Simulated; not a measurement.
# HgS (F-43m): single point with PBE0

Aim: the single point of HgS with PBE0.

Everything below comes from runs of the program. Logs are shortened: lines on timing, memory, paths and dates and some standing lists are left out, and cuts for length are marked.

**1. The structure**

It takes space group F-43m (No. 216, cubic). The conventional cell has a = 5.852 Å, b = 5.852 Å, c = 5.852 Å, α = 90.00°, β = 90.00°, γ = 90.00°. Hg (site symmetry -43m) is surrounded by 4 S at 2.53 Å. Around S (site symmetry -43m) lie 4 Hg at 2.53 Å.

Measurements of this composition are mostly on another form, of space group No. 152.

**2. Single point, PBE0**

input reads:

```
crystal:
  lattice:
    - [0.0, 2.92585, 2.92585]
    - [2.92585, 0.0, 2.92585]
    - [2.92585, 2.92585, 0.0]
  atoms:
    - { symbol: Hg, position: [0.0, 0.0, 0.0] }
    - { symbol: S, position: [0.75, 0.75, 0.75] }
hamiltonian:
  xc: pbe0
  pseudopotentials: { kind: paw }
kpoints:
  mp_grid: { grid: [6, 6, 6] }
scf:
  occupations: { method: fermi_dirac, width: 0.05 }
output:
  forces: true
  stress: true
  eigenvalues: true
  write_density: true
  write_potential: true
  elf: true
  volumetric_format: npy
```

Potentials or basis: built-in PAW.

Standard output:

```text
Warning: output.stress: scf.convergence.dr2_threshold = 1e-7 eV (the SCF's general default) is looser than the 2e-10 eV advised for a printed stress (1e-10 eV for each atom of the cell: 2). What an SCF threshold leaves in a stress goes as its square root, and in the free energy as the threshold itself, and one threshold admits the most on a small cell: of the crystals measured, under no hybrid functional and no lock of the moments, on runs that ended without the residual-converged pass, on stresses that held no estimate of that error, the worst erred by over 100 MPa in a component at 1e-7 eV an atom and by under 5 at 1e-10. Set scf.convergence.dr2_threshold to 2e-10 eV or tighter. The threshold is an SCF's pass mark: one that does not reach it within its budget of iterations ends unconverged, or closes short of it on a stop that the run arms, and scf.convergence.dr2_threshold's page says what that costs each kind of run
Warning: output.stress: scf.exx.energy_threshold = 1e-6 eV is looser than the 2e-8 eV advised for a stress under a hybrid functional (1e-8 eV for each atom of the cell: 2). Every SCF of the exchange loop can meet its threshold on dr2 while the loop round them stops early: no threshold on dr2 bounds what that leaves in the stress. Set scf.exx.energy_threshold to 2e-8 eV or tighter. The threshold is the loop's pass mark: a loop that does not reach it within its budget of cycles ends unconverged, and scf.exx.energy_threshold's page has the law
GPUs: using 1 of 1 available (devices: 1).
Engine: dft, x86_64-unknown-linux-gnu
Pseudopotentials: kind: paw
Pseudopotential: Hg, paw, valence charge 20, recommended cutoff 420 eV (normal), Hg.paw
Pseudopotential: S, paw, valence charge 6, recommended cutoff 420 eV (normal), S.paw
Functional definition: PBE0
  parameter a = 0.25
  parameter kappa = 0.804
  parameter beta = 0.06672455060314922
  exchange = (1 - a)*pbe_x(kappa = kappa, mu = beta*pi^2/3) + a*exact_x
  correlation = pbe_c(beta = beta)
device memory: the entry about to start is reckoned to put 0.5 GiB on a device that reports 56.8 GiB free (of which the cap on the GPU budget leaves the run 18.0 GiB)
GPU FFT provider: cuFFT
GPU libraries: cuBLAS 13.8.2, cuFFT 12.4.0, cuSOLVER 12.3.4
Crystal: 2 atoms, lattice volume = 50.094 Å³
Basis set: ecut = 420 eV, 941 PW (Γ), exchange–correlation on 60×60×60 points (8 copies of the dense FFT grid, shifted against one another)
Bands: 17, of which v1, the nominal top of the filled ones, is band 13 counted from 1 (12 counted from 0)
Symmetry: 24 space group operations
Space group: F-43m (ITA 216), of the structure as read, at distance tolerance 3.7e-5 Å
k-points: 16 of 216 (time reversal used)
Non-local potential: Hg, projectors of the file, l = 0: 3, l = 1: 2, l = 2: 2, l = 3: 1
Non-local potential: S, projectors of the file, l = 0: 2, l = 1: 2, l = 2: 2
PAW form: soft (Blöchl's): semilocal exchange-correlation on the pseudo side does not see the compensation charge
PAW frozen core: Hg, regenerated for the run's functional, and the local potential with it (the file was generated under x = pbe(κ = 0.804, μ = 0.2195149727645171), c = pbe(β = 0.06672455060314922))
PAW frozen core: S, regenerated for the run's functional, and the local potential with it (the file was generated under x = pbe(κ = 0.804, μ = 0.2195149727645171), c = pbe(β = 0.06672455060314922))
PAW one-centre angular grid: Hg, 590 points (default); XC on 64 Gauss nodes
PAW one-centre angular grid: S, 110 points (default); XC on 64 Gauss nodes
Initial density: superposition of atomic densities (neutral atoms: chi_scale 0, normalization atom), corrected by the library's trained network
Initial wavefunctions: pseudopotential atomic-orbital guess
GPU buffer pool allocated for 27000 grid points (all kernels)
GPU transforms: local potential and band sums: pruned to the plane-wave sphere, on 27×27×27
Functional: x = pbe(κ = 0.804, μ = 0.2195149727645171), c = pbe(β = 0.06672455060314922), warm-up for x = 0.75 pbe(κ = 0.804, μ = 0.2195149727645171) + 0.25 exact, c = pbe(β = 0.06672455060314922)
SCF iter   1: F=—  HF=-14715.759261 eV  |F-HF|=—  |Δ(HF+E_count)|=         —  Δρ=2.43e-3  dr2=2.25e-3  ethr=1.77e-3  ⟨swp⟩=8.9  Hψ=1254  notcnv=0
preconditioner: auto → none  [insulator: Δε(μ)=1.038 eV  Ē_g=11.466 eV  σ=0.050 eV  W_gap=0.68  n_scr=14 (ndim 8)  ℏωp=22.3 eV  f_vac=0.120  D(μ)=0.13/eV (n_scr^D=0)]
iter 2 solved again at ethr=3.13e-7 eV; its pass at ethr=8.67e-6 eV (dr2=8.14e-5 eV) is discarded
SCF iter   2: F=—  HF=-14715.758743 eV  |F-HF|=—  |Δ(HF+E_count)|=   5.18e-4  Δρ=4.48e-4  dr2=8.05e-5  ethr=3.13e-7  ⟨swp⟩=2.0  Hψ=1264  notcnv=0
SCF iter   3: F=—  HF=-14715.758766 eV  |F-HF|=—  |Δ(HF+E_count)|=   2.28e-5  Δρ=2.50e-4  dr2=1.36e-5  ethr=3.10e-7  ⟨swp⟩=3.0  Hψ=609  notcnv=0
SCF iter   4: F=—  HF=-14715.758782 eV  |F-HF|=—  |Δ(HF+E_count)|=   1.67e-5  Δρ=9.00e-5  dr2=2.46e-6  ethr=5.23e-8  ⟨swp⟩=3.0  Hψ=559  notcnv=0
SCF iter   5: F=—  HF=-14715.758787 eV  |F-HF|=—  |Δ(HF+E_count)|=   4.61e-6  Δρ=1.34e-5  dr2=5.05e-8  ethr=9.46e-9  ⟨swp⟩=3.0  Hψ=559  notcnv=0
SCF iter   6: F=—  HF=-14715.758787 eV  |F-HF|=—  |Δ(HF+E_count)|=   2.71e-7  Δρ=1.72e-6  dr2=1.00e-9  ethr=1.94e-10  ⟨swp⟩=3.5  Hψ=634  notcnv=0
SCF iter   7: F=-14715.758787 eV  HF=-14715.758787 eV  |F-HF|=8.73e-11  |Δ(HF+E_count)|=   4.53e-9  Δρ=2.17e-7  dr2=2.07e-11  ethr=3.84e-12  ⟨swp⟩=3.1  Hψ=636  notcnv=0
SCF 1 converged in 7 iterations: F = -14715.758787 eV  dr2 = 2.07e-11
[... 19 lines left out ...]
hybrid outer 1: dexx = +1.463e-2 eV, tail = 7.51e-3 eV
GPU FFT provider: cuFFT
GPU libraries: cuBLAS 13.8.2, cuFFT 12.4.0, cuSOLVER 12.3.4
GPU buffer pool allocated for 27000 grid points (all kernels)
GPU transforms: local potential and band sums: pruned to the plane-wave sphere, on 27×27×27
Exchange kernel: α = 0.2500, full range, Wigner–Seitz truncation, v(0) = 16959.2021 eV·Å³, q-mesh 6×6×6, nearest image of the exchange supercell L = 24.83 Å, pair-density grid 18×18×18, without the augmentation charges, whose exchange is taken in its separable form by FFT convolution over the k-point mesh (sized by the pseudopotential files, 24×24×24 at the most), smooth part of the exact exchange by density-matrix convolution in up to 3.22 GiB of GPU memory as planned if the GPU has room (build and FFT work areas not counted)
Frozen-core exchange: fock
SCF iter   1: F=—  HF=-14716.952961 eV  |F-HF|=—  |Δ(HF+E_count)|=         —  Δρ=1.21e-3  dr2=7.35e-4  ethr=1.44e-4  ⟨swp⟩=2.7  Hψ=558  notcnv=0
preconditioner: auto → none  [insulator: Δε(μ)=0.972 eV  Ē_g=14.037 eV  σ=0.050 eV  W_gap=1.00  n_scr=14 (ndim 8)  ℏωp=22.3 eV  f_vac=0.124  D(μ)=0.00/eV (n_scr^D=0)]
SCF iter   2: F=—  HF=-14716.952767 eV  |F-HF|=—  |Δ(HF+E_count)|=   1.95e-4  Δρ=2.16e-4  dr2=1.07e-4  ethr=2.30e-6  ⟨swp⟩=3.0  Hψ=612  notcnv=0
SCF iter   3: F=-14716.953266 eV  HF=-14716.953286 eV  |F-HF|=1.98e-5  |Δ(HF+E_count)|=   5.19e-4  Δρ=2.40e-4  dr2=3.57e-5  ethr=3.37e-8  ⟨swp⟩=4.1  Hψ=818  notcnv=0
SCF 3 stopped early in 3 iterations: F = -14716.953266 eV  dr2 = 3.57e-5
hybrid outer 2: dexx = +6.282e-4 eV, tail = 1.61e-4 eV, Δε = 5.22e-1 eV (about 6.47e-2 eV left of the loop's levels)
GPU FFT provider: cuFFT
GPU libraries: cuBLAS 13.8.2, cuFFT 12.4.0, cuSOLVER 12.3.4
GPU buffer pool allocated for 27000 grid points (all kernels)
GPU transforms: local potential and band sums: pruned to the plane-wave sphere, on 27×27×27
Exchange kernel: α = 0.2500, full range, Wigner–Seitz truncation, v(0) = 16959.2021 eV·Å³, q-mesh 6×6×6, nearest image of the exchange supercell L = 24.83 Å, pair-density grid 18×18×18, without the augmentation charges, whose exchange is taken in its separable form by FFT convolution over the k-point mesh (sized by the pseudopotential files, 24×24×24 at the most), smooth part of the exact exchange by density-matrix convolution in up to 3.22 GiB of GPU memory as planned if the GPU has room (build and FFT work areas not counted)
Frozen-core exchange: fock
SCF iter   1: F=—  HF=-14716.953149 eV  |F-HF|=—  |Δ(HF+E_count)|=         —  Δρ=8.27e-5  dr2=1.02e-5  ethr=1.45e-6  ⟨swp⟩=3.3  Hψ=600  notcnv=0
preconditioner: auto → none  [insulator: Δε(μ)=1.028 eV  Ē_g=14.034 eV  σ=0.050 eV  W_gap=1.00  n_scr=14 (ndim 8)  ℏωp=22.3 eV  f_vac=0.126  D(μ)=0.00/eV (n_scr^D=0)]
SCF iter   2: F=—  HF=-14716.953147 eV  |F-HF|=—  |Δ(HF+E_count)|=   1.75e-6  Δρ=2.10e-5  dr2=5.30e-6  ethr=1.96e-8  ⟨swp⟩=3.0  Hψ=540  notcnv=0
SCF iter   3: F=—  HF=-14716.953290 eV  |F-HF|=—  |Δ(HF+E_count)|=   1.43e-4  Δρ=2.35e-5  dr2=4.36e-7  ethr=2.55e-10  ⟨swp⟩=4.3  Hψ=920  notcnv=0
SCF iter   4: F=—  HF=-14716.953290 eV  |F-HF|=—  |Δ(HF+E_count)|=   1.52e-7  Δρ=3.28e-6  dr2=2.36e-8  ethr=2.55e-10  ⟨swp⟩=4.0  Hψ=655  notcnv=0
SCF iter   5: F=-14716.953290 eV  HF=-14716.953290 eV  |F-HF|=2.54e-9  |Δ(HF+E_count)|=   2.06e-7  Δρ=2.42e-6  dr2=4.53e-9  ethr=9.74e-12  ⟨swp⟩=4.2  Hψ=801  notcnv=0
SCF 4 converged in 5 iterations: F = -14716.953290 eV  dr2 = 4.53e-9
  Residual-converged pass: ⟨swp⟩=2.0  Hψ=458  notcnv=0  max |occ|·‖R‖ = 2.3e-6 eV (tolerance 2.4e-6 eV)  dr2=4.54e-9  dr2_onsite=2.06e-10  max |Δocc| = 3.9e-26
hybrid outer 3: dexx = +9.042e-7 eV, tail = 1.07e-8 eV, Δε = 5.67e-3 eV (about 1.73e-4 eV left of the loop's levels)
hybrid SCF converged: 3 outer / 14 inner (+7 warm-up), last move |dexx| = 9.04e-7 eV, tail = 1.07e-8 eV
Stability not checked: this state was not tested for a lower state beside it, because the functional holds exact exchange (a hybrid, or Hartree-Fock), whose exchange loop this test does not read (fock_operator; see scf.lower_state_search)
Free energy (F): -14716.953290 eV
Frozen-core exchange: fock
Harris-Foulkes:  -14716.953290 eV  (|F-HF|=2.54e-9)
Internal energy: -14716.953289 eV  (E = F + TS)
E sigma→0 (E₀):  -14716.953290 eV
Entropy (-TS):   -0.000001 eV (-0.000 meV/atom)
Fermi energy:    7.965406 eV
--- Per-component energies (eV) ---
  E_band       = -561.109874
  E_kinetic    = 709.328990
  E_local      = -3431.227919  (includes V_loc(G=0)·N_el)
  E_nonlocal   = 103.965543
  E_hartree    = 1461.413755
  E_xc         = -243.934632
  E_vxc        = -268.826257  (∫ρ·V_xc dr)
  E_exx        = -99.882055  (= α·E_x^exact, valence–valence)
  E_paw        = -10518.345774  (= ΣΔE_a)
  E_vpaw       = -397.416719  (= ΣTr[D̂ρ^β])
  E_aug_tail   = 0.000962  (compensation charges beyond the density's cutoff)
  E_ewald      = -2696.337119
  E_core_change = -1.935040  (= ΣΔE_core)
  E_smearing   = -0.000001  (= −TS)
  E_closure    = -0.000000  (closes the sum)
  Σ components = -14716.953290   (vs F -14716.953290, Δ=0.00e0)
--- Forces (eV/Å), atoms counted from 1 ---
  atom   1  Hg    -0.00000000    -0.00000000    -0.00000000
  atom   2  S      0.00000000    -0.00000000    -0.00000000
  max |Σ_I F_I| component: 1.62e-16 eV/Å
--- Stress (GPa, compression-positive) ---
        2.246229       0.000000      -0.000000
       -0.000000       2.246229       0.000000
       -0.000000       0.000000       2.246229
  P = ⅓ Tr σ = 2.2462 GPa (22.462 kbar)
--- Band table (eV; the first three rows and the last of 16) ---
  k-point 0: bands = ["-111.4730", "-58.7066", "-58.7066", "-58.7066", "-7.2136", "-0.7368", "-0.7368", "-0.7368", "0.1972", "0.1972", "7.4242", "7.4242", "7.4242", "8.4509", "15.1740", "15.1740", "15.1740"]
  k-point 1: bands = ["-111.4731", "-58.7066", "-58.7066", "-58.7065", "-7.0714", "-0.6718", "-0.6718", "-0.6526", "0.1942", "0.1942", "5.4319", "7.1334", "7.1334", "9.9283", "14.6366", "15.5433", "15.5433"]
  k-point 2: bands = ["-111.4731", "-58.7065", "-58.7065", "-58.7065", "-6.7764", "-0.5614", "-0.5614", "-0.2073", "0.2246", "0.2246", "3.0724", "6.5899", "6.5899", "10.6085", "15.2636", "15.9354", "15.9354"]
  k-point 15: bands = ["-111.4731", "-58.7070", "-58.7064", "-58.7060", "-6.4310", "-0.3970", "-0.2110", "-0.0032", "0.2516", "0.9425", "1.8935", "4.4617", "4.8065", "12.9464", "13.5668", "17.0130", "17.1899"]
```

Wall time 23 s (1 × NVIDIA H100 80GB HBM3 with 2 threads of AMD EPYC 7R13 (Zen 3), shared host); peak memory 2.5 GiB.

What came out:

- Free energy: -14716.9533 eV
- Pressure: 2.2 GPa
- Band gap on the k mesh: 1.03 eV, direct

Caveat: spin-orbit coupling is left out, which moves the levels of the heavy elements; the PAW data sets come from PBE, with cores solved anew for the run's functional, which leaves a small shift of forces and pressure; the thresholds are loose for stress.
